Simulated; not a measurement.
A plane-wave DFT run (scalar-relativistic PAW potentials unless the input names others): input and command.

```yaml
crystal:
  lattice:
    - [5.874102, 0.163103, -0.007055]
    - [0.151508, 6.576295, 0.10541]
    - [-0.022744, 0.095696, 6.4338]
  atoms:
    - { symbol: Li, position: [0.1773933239, 0.4680284347, 0.2633896599] }
    - { symbol: Li, position: [0.7028908245, 0.9921655767, 0.753993604] }
    - { symbol: Li, position: [0.6813184859, 0.4752381338, 0.2533630275] }
    - { symbol: Li, position: [0.2005739152, 0.9877638175, 0.7620639913] }
    - { symbol: Li, position: [0.4401406473, 0.7335526115, 0.4885570772] }
    - { symbol: Li, position: [0.1767103835, 0.0576299771, 0.2971017051] }
    - { symbol: Li, position: [0.1767275335, 0.5499309704, 0.8030077268] }
    - { symbol: Li, position: [0.6845065576, 0.0721693898, 0.2978853777] }
    - { symbol: Li, position: [0.901545276, 0.789652293, 0.0699839965] }
    - { symbol: Ga, position: [0.4269958229, 0.2889915087, 0.5701655796] }
    - { symbol: Ga, position: [0.4276777293, 0.2466105791, 0.9842810825] }
    - { symbol: Ga, position: [0.9421620265, 0.2539549458, 0.985460353] }
    - { symbol: Ga, position: [0.6640448544, 0.5605727948, 0.8089800646] }
    - { symbol: Ga, position: [0.9447157211, 0.7420042491, 0.4915718727] }
    - { symbol: Ga, position: [0.9339272781, 0.2989534221, 0.5663594189] }
basis:
  ecutwfc: "200 eV"
kpoints:
  mp_grid: { grid: [6, 5, 5] }
hamiltonian:
  xc: pbesol
scf:
  occupations: { method: gaussian, width: 0.1 }
  mixing: { preconditioner: resta }
output:
  forces: true
  eigenvalues: true
  stress: true
```

```bash
dft run input.yaml --threads 2 --pin off --max-ram 4096MiB --backend cpu --events-out ev --progress --plain --runs-dir out
```

Abridged log:
```
Warning: basis.ecutwfc = 200 eV is below the records' recommended 420 eV, and the density's cutoff is lower with it unless basis.ecutrho_ratio is high enough to keep the records' density cutoff: compare with a run at a higher cutoff
Basis set: ecut = 200 eV, 1595 PW (Γ), exchange–correlation on 60×64×60 points (8 copies of the dense FFT grid, shifted against one another)
Bands: 68, of which v1, the nominal top of the filled ones, is band 53 counted from 1 (52 counted from 0)
Symmetry: 1 space group operations
k-points: 76 of 150 (time reversal used)
SCF iter   1: F=—  HF=-24251.503706 eV  |F-HF|=—  |Δ(HF+E_count)|=         —  Δρ=4.93e-2  dr2=2.53e0  ethr=1.77e-3  ⟨swp⟩=6.6  Hψ=19714  notcnv=0  defer=106
SCF iter   2: F=—  HF=-24238.884606 eV  |F-HF|=—  |Δ(HF+E_count)|=    1.26e1  Δρ=2.15e-2  dr2=1.25e0  ethr=1.77e-3  ⟨swp⟩=3.0  Hψ=12118  notcnv=0  defer=656
SCF iter   3: F=—  HF=-24238.284698 eV  |F-HF|=—  |Δ(HF+E_count)|=   6.00e-1  Δρ=1.01e-2  dr2=7.69e-1  ethr=1.19e-3  ⟨swp⟩=2.8  Hψ=6169  notcnv=0  defer=656
SCF iter   4: F=—  HF=-24238.479266 eV  |F-HF|=—  |Δ(HF+E_count)|=   1.95e-1  Δρ=9.78e-3  dr2=1.94e0  ethr=7.32e-4  ⟨swp⟩=3.9  Hψ=10130  notcnv=0  defer=643
SCF iter   5: F=—  HF=-24238.098525 eV  |F-HF|=—  |Δ(HF+E_count)|=   3.81e-1  Δρ=2.45e-3  dr2=4.85e-2  ethr=7.32e-4  ⟨swp⟩=2.8  Hψ=6107  notcnv=0  defer=643
SCF iter   6: F=—  HF=-24238.089979 eV  |F-HF|=—  |Δ(HF+E_count)|=   8.55e-3  Δρ=1.02e-3  dr2=4.65e-3  ethr=4.62e-5  ⟨swp⟩=1.9  Hψ=6217  notcnv=0  defer=627
SCF iter   7: F=—  HF=-24238.089087 eV  |F-HF|=—  |Δ(HF+E_count)|=   8.93e-4  Δρ=4.17e-4  dr2=4.67e-4  ethr=4.43e-6  ⟨swp⟩=2.0  Hψ=5337  notcnv=0  defer=627
SCF iter   8: F=—  HF=-24238.089006 eV  |F-HF|=—  |Δ(HF+E_count)|=   8.07e-5  Δρ=1.32e-4  dr2=6.63e-5  ethr=4.44e-7  ⟨swp⟩=2.0  Hψ=5480  notcnv=0  defer=627
SCF iter   9: F=—  HF=-24238.089006 eV  |F-HF|=—  |Δ(HF+E_count)|=   2.76e-7  Δρ=4.33e-5  dr2=8.65e-6  ethr=6.31e-8  ⟨swp⟩=2.0  Hψ=5554  notcnv=0  defer=627
SCF iter  10: F=—  HF=-24238.089005 eV  |F-HF|=—  |Δ(HF+E_count)|=   1.24e-6  Δρ=1.63e-5  dr2=5.32e-7  ethr=8.24e-9  ⟨swp⟩=2.0  Hψ=5368  notcnv=0  defer=627
SCF iter  11: F=-24238.089005 eV  HF=-24238.089005 eV  |F-HF|=1.73e-8  |Δ(HF+E_count)|=   6.51e-8  Δρ=4.63e-6  dr2=6.16e-8  ethr=9.52e-11  ⟨swp⟩=8.9  Hψ=19370  notcnv=0
SCF 1 converged in 11 iterations: F = -24238.089005 eV  dr2 = 6.16e-8
SCF converged after 11 iterations
Free energy (F): -24238.089005 eV
Harris-Foulkes:  -24238.089005 eV  (|F-HF|=1.73e-8)
Internal energy: -24238.065688 eV  (E = F + TS)
E sigma→0 (E₀):  -24238.077347 eV
Entropy (-TS):   -0.023317 eV (-1.554 meV/atom)
Fermi energy:    5.282409 eV
--- Forces (eV/Å), atoms counted from 1 ---
  atom   1  Li     0.01739493     0.02450060     0.00556889
  atom   2  Li    -0.08484461    -0.03802330    -0.08859061
  atom   3  Li    -0.00090003     0.05046373    -0.03062391
  atom   4  Li    -0.07320010     0.00924802    -0.04760360
  atom   5  Li     0.00714356    -0.00154478     0.02807041
  atom   6  Li    -0.00225908    -0.06988678     0.00850590
  atom   7  Li     0.02335090     0.06545264    -0.01512967
  atom   8  Li     0.02004192    -0.06788383     0.05831657
  atom   9  Li     0.00621533     0.00201070    -0.04223228
  atom  10  Ga     0.09942565     0.02365978    -0.09563464
  atom  11  Ga     0.03273655     0.05399459     0.11524179
  atom  12  Ga    -0.02144124    -0.03599814     0.05186709
  atom  13  Ga     0.21029231    -0.07859237    -0.25274318
  atom  14  Ga    -0.24790726    -0.07868955     0.28050783
  atom  15  Ga     0.01398345     0.14133843     0.02456357
--- Stress (GPa, compression-positive) ---
       -1.946661      -1.216033       0.242906
       -1.216033      -0.116286       0.416848
        0.242906       0.416849      -0.169788
  P = ⅓ Tr σ = -0.7442 GPa (-7.442 kbar)
```

Apart from outputs and empty bands, the input differs from a reference run on usual settings in hamiltonian.xc: "pbe" → "pbesol"; scf.mixing.preconditioner: not typed → "resta"; basis.ecutwfc: 420 → "200 eV". The reference, at the same geometry (not necessarily relaxed), gave pressure 0.65 GPa, largest force 0.256 eV/Å, no gap on the mesh. This run converged in 11 SCF iterations (reference: 9) with a total energy on another zero, pressure -0.74 GPa, largest force 0.383 eV/Å, no gap on the mesh. Its cutoff is looser than usual. The Hamiltonian differs as well, so the change in the result can't be put down to that alone.

It took 19 s on 2 threads of Intel(R) Xeon(R) Platinum 8375C CPU @ 2.90GHz (Ice Lake), with other jobs on the host, peak memory 0.63 GiB.